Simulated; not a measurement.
A plane-wave DFT run (scalar-relativistic PAW potentials unless the input names others): input and command.

```yaml
crystal:
  lattice:
    - [3.1792999974, 0.0, 0.0]
    - [-1.5896499987, 2.753354564, 0.0]
    - [0.0, 0.0, 28.850168912]
  atoms:
    - { symbol: P, position: [0.6666666667, 0.3333333333, 0.2624822328] }
    - { symbol: B, position: [0.3333333333, 0.6666666667, 0.2815360425] }
    - { symbol: P, position: [0.3333333333, 0.6666666667, 0.3517922202] }
    - { symbol: B, position: [0.6666666667, 0.3333333333, 0.3744997379] }
    - { symbol: P, position: [0.6666666667, 0.3333333333, 0.4430851668] }
    - { symbol: B, position: [0.3333333333, 0.6666666667, 0.4661356605] }
    - { symbol: P, position: [0.3333333333, 0.6666666667, 0.5347065878] }
    - { symbol: B, position: [0.6666666667, 0.3333333333, 0.5576486975] }
    - { symbol: P, position: [0.6666666667, 0.3333333333, 0.6264930658] }
    - { symbol: B, position: [0.3333333333, 0.6666666667, 0.6484341593] }
    - { symbol: P, position: [0.3333333333, 0.6666666667, 0.720459572] }
    - { symbol: B, position: [0.6666666667, 0.3333333333, 0.732726857] }
basis:
  ecutwfc: 420
kpoints:
  mp_grid: { grid: [9, 9, 1] }
hamiltonian:
  xc: pbesol
scf:
  occupations: { method: gaussian, width: 0.05 }
  eigensolver: { kind: davidson }
output:
  forces: true
  eigenvalues: true
efield:
  axis: 3
  dipole_correction: true
  ramp_width: 0.04
```

```bash
dft run input.yaml --threads 1 --pin off --max-ram 2560MiB --backend cpu --events-out ev --progress --plain --runs-dir out
```

Abridged log:
```
Pseudopotentials: kind: paw
Pseudopotential: P, paw, valence charge 5, recommended cutoff 420 eV (normal)
Pseudopotential: B, paw, valence charge 3, recommended cutoff 420 eV (normal)
Functional definition: PBEsol
Crystal: 12 atoms, lattice volume = 252.547 Å³
Basis set: ecut = 420 eV, 4957 PW (Γ), exchange–correlation on 48×48×400 points (8 copies of the dense FFT grid, shifted against one another)
Bands: 36, of which v1, the nominal top of the filled ones, is band 24 counted from 1 (23 counted from 0)
Symmetry: 6 space group operations
Space group: P3m1 (ITA 156), of the structure as read, at distance tolerance 6.3e-5 Å
k-points: 12 of 81 (time reversal used)
Initial density: superposition of atomic densities (neutral atoms: chi_scale 0, normalization atom), corrected by the library's trained network
Initial wavefunctions: pseudopotential atomic-orbital guess
Functional: x = pbesol(κ = 0.804, μ = 0.12345679), c = pbesol(β = 0.046)
SCF iter   1: F=—  HF=-5358.487684 eV  |F-HF|=—  |Δ(HF+E_count)|=         —  Δρ=1.12e-2  dr2=1.67e1  ethr=1.77e-3  p=0.023 e·Å  D=1.67e-2 V/Å  ΔV_dip=-0.48 eV  dr2_dipole=1.63e1  V_vac-E_F(+/−)=4.75/5.23 eV  ⟨swp⟩=11.8  Hψ=2430  notcnv=1
efield: sawtooth ramp at fractional position 0.9776 (placed from the atoms, in the widest stretch of the axis that holds none; the zero of the levels goes with the place), width 0.0400; the density the first Hamiltonian is built on has a dipole p = 0.023 e·Å; the dipole correction subtracts the counter field D = 1.67e-2 V/Å, which shifts the + side's vacuum level by -0.48 eV against the − side's; the planar-averaged density in the ramp window peaks in size at 7.6e-5 e/Å³
SCF iter   2: F=—  HF=-5358.290429 eV  |F-HF|=—  |Δ(HF+E_count)|=   1.97e-1  Δρ=7.43e-3  dr2=5.47e0  ethr=1.77e-3  p=0.064 e·Å  D=4.62e-2 V/Å  ΔV_dip=-1.33 eV  dr2_dipole=5.25e0  V_vac-E_F(+/−)=4.28/5.62 eV  ⟨swp⟩=6.1  Hψ=1126  notcnv=0  defer=13
SCF iter   3: F=—  HF=-5358.247256 eV  |F-HF|=—  |Δ(HF+E_count)|=   4.32e-2  Δρ=2.04e-3  dr2=4.55e-1  ethr=1.77e-3  p=0.055 e·Å  D=3.91e-2 V/Å  ΔV_dip=-1.13 eV  dr2_dipole=4.60e-1  V_vac-E_F(+/−)=4.37/5.49 eV  ⟨swp⟩=3.2  Hψ=898  notcnv=0  defer=28
SCF iter   4: F=—  HF=-5358.245393 eV  |F-HF|=—  |Δ(HF+E_count)|=   1.86e-3  Δρ=1.14e-3  dr2=8.04e-2  ethr=9.48e-4  p=0.057 e·Å  D=4.11e-2 V/Å  ΔV_dip=-1.19 eV  dr2_dipole=7.17e-2  V_vac-E_F(+/−)=4.32/5.50 eV  ⟨swp⟩=3.3  Hψ=855  notcnv=0  defer=6
SCF iter   5: F=—  HF=-5358.244676 eV  |F-HF|=—  |Δ(HF+E_count)|=   7.18e-4  Δρ=5.59e-4  dr2=1.44e-2  ethr=1.67e-4  p=0.056 e·Å  D=4.02e-2 V/Å  ΔV_dip=-1.16 eV  dr2_dipole=1.10e-2  V_vac-E_F(+/−)=4.31/5.47 eV  ⟨swp⟩=3.3  Hψ=801  notcnv=0  defer=22
SCF iter   6: F=—  HF=-5358.244358 eV  |F-HF|=—  |Δ(HF+E_count)|=   3.18e-4  Δρ=2.30e-4  dr2=7.70e-4  ethr=1.63e-6  p=0.055 e·Å  D=3.94e-2 V/Å  ΔV_dip=-1.14 eV  dr2_dipole=1.36e-5  V_vac-E_F(+/−)=4.30/5.44 eV  ⟨swp⟩=2.7  Hψ=1520  notcnv=0  defer=7
SCF iter   7: F=—  HF=-5358.244311 eV  |F-HF|=—  |Δ(HF+E_count)|=   4.64e-5  Δρ=1.37e-4  dr2=3.51e-4  ethr=1.60e-6  p=0.055 e·Å  D=3.94e-2 V/Å  ΔV_dip=-1.14 eV  dr2_dipole=4.32e-5  V_vac-E_F(+/−)=4.30/5.43 eV  ⟨swp⟩=2.6  Hψ=740  notcnv=0  defer=7
SCF iter   8: F=—  HF=-5358.244301 eV  |F-HF|=—  |Δ(HF+E_count)|=   1.03e-5  Δρ=1.47e-4  dr2=7.21e-4  ethr=7.31e-7  p=0.055 e·Å  D=3.96e-2 V/Å  ΔV_dip=-1.14 eV  dr2_dipole=6.12e-4  V_vac-E_F(+/−)=4.29/5.44 eV  ⟨swp⟩=2.7  Hψ=745  notcnv=0  defer=7  recentre
SCF iter   9: F=—  HF=-5358.244295 eV  |F-HF|=—  |Δ(HF+E_count)|=   6.04e-6  Δρ=1.18e-4  dr2=5.92e-4  ethr=7.31e-7  p=0.055 e·Å  D=3.97e-2 V/Å  ΔV_dip=-1.14 eV  dr2_dipole=5.93e-4  V_vac-E_F(+/−)=4.29/5.44 eV  ⟨swp⟩=2.3  Hψ=733  notcnv=0  defer=4
SCF iter  10: F=—  HF=-5358.244291 eV  |F-HF|=—  |Δ(HF+E_count)|=   3.95e-6  Δρ=7.23e-5  dr2=1.66e-4  ethr=7.31e-7  p=0.055 e·Å  D=3.97e-2 V/Å  ΔV_dip=-1.14 eV  dr2_dipole=1.62e-4  V_vac-E_F(+/−)=4.30/5.44 eV  ⟨swp⟩=2.5  Hψ=741  notcnv=0  defer=6
SCF iter  11: F=—  HF=-5358.244288 eV  |F-HF|=—  |Δ(HF+E_count)|=   3.01e-6  Δρ=2.18e-5  dr2=5.12e-6  ethr=3.46e-7  p=0.055 e·Å  D=3.97e-2 V/Å  ΔV_dip=-1.14 eV  dr2_dipole=1.87e-6  V_vac-E_F(+/−)=4.30/5.44 eV  ⟨swp⟩=2.3  Hψ=735  notcnv=0  defer=4
SCF iter  12: F=—  HF=-5358.244291 eV  |F-HF|=—  |Δ(HF+E_count)|=   2.42e-6  Δρ=8.91e-6  dr2=1.75e-6  ethr=1.07e-8  p=0.055 e·Å  D=3.96e-2 V/Å  ΔV_dip=-1.14 eV  dr2_dipole=1.91e-6  V_vac-E_F(+/−)=4.30/5.44 eV  ⟨swp⟩=3.5  Hψ=751  notcnv=0  defer=3
SCF iter  13: F=—  HF=-5358.244291 eV  |F-HF|=—  |Δ(HF+E_count)|=   2.88e-8  Δρ=3.54e-6  dr2=1.50e-7  ethr=3.64e-9  p=0.055 e·Å  D=3.96e-2 V/Å  ΔV_dip=-1.14 eV  dr2_dipole=2.95e-11  V_vac-E_F(+/−)=4.30/5.44 eV  ⟨swp⟩=2.4  Hψ=734  notcnv=0  defer=3
SCF iter  14: F=-5358.244291 eV  HF=-5358.244291 eV  |F-HF|=1.42e-8  |Δ(HF+E_count)|=   1.71e-8  Δρ=1.54e-6  dr2=2.16e-8  ethr=3.13e-10  p=0.055 e·Å  D=3.96e-2 V/Å  ΔV_dip=-1.14 eV  dr2_dipole=7.59e-9  V_vac-E_F(+/−)=4.30/5.44 eV  ⟨swp⟩=3.8  Hψ=876  notcnv=0  defer=1
SCF 1 converged in 14 iterations: F = -5358.244291 eV  dr2 = 2.16e-8
  Residual-converged pass: ⟨swp⟩=4.0  Hψ=989  notcnv=0  max |occ|·‖R‖ = 6.5e-6 eV (tolerance 6.7e-6 eV) dr2=2.17e-8  dr2_onsite=1.67e-10  max |Δocc| = 2.2e-9
SCF converged after 14 iterations
Free energy (F): -5358.244291 eV
Harris-Foulkes:  -5358.244291 eV  (|F-HF|=1.42e-8)
Internal energy: -5358.232539 eV  (E = F + TS)
E sigma→0 (E₀):  -5358.238415 eV
Entropy (-TS):   -0.011751 eV (-0.979 meV/atom)
Fermi energy:    3.089093 eV
Dipole field:    D = 0.039670 V/Å  (p = 0.055366 e·Å, saw-weighted, corrected)
Work function:   Φ+ = 4.2978 eV   Φ− = 5.4423 eV
Levels:          The Fermi level and band energies are counted from a zero that moves with the ramp; work functions are not
--- Forces (eV/Å), atoms counted from 1 ---
  atom   1  P      0.00000000     0.00000000    -0.00065997
  atom   2  B      0.00000000     0.00000000    -0.00083073
  atom   3  P      0.00000000     0.00000000    -0.00341191
  atom   4  B      0.00000000     0.00000000     0.00687089
  atom   5  P      0.00000000     0.00000000    -0.00622658
  atom   6  B      0.00000000     0.00000000     0.00516270
  atom   7  P      0.00000000     0.00000000    -0.00382370
  atom   8  B      0.00000000     0.00000000     0.00221570
  atom   9  P      0.00000000     0.00000000    -0.01052065
  atom  10  B      0.00000000     0.00000000     0.00423205
  atom  11  P      0.00000000     0.00000000     0.00698797
  atom  12  B      0.00000000     0.00000000    -0.00005020
```

Apart from outputs, empty bands and the relaxation, which only the reference makes, the input differs from a reference run on usual settings in scf.eigensolver.kind: not typed → "davidson". The reference, at the same geometry, ended its own course with largest force 0.011 eV/Å, no gap on the mesh. This run converged in 14 SCF iterations with an energy at zero smearing within 0.01 meV/atom of the reference's, largest force 0.011 eV/Å, no gap on the mesh.

It took 21 s on 1 thread of Intel(R) Xeon(R) Platinum 8259CL CPU @ 2.50GHz (Skylake/Cascade Lake), on a shared host, peak memory 0.47 GiB.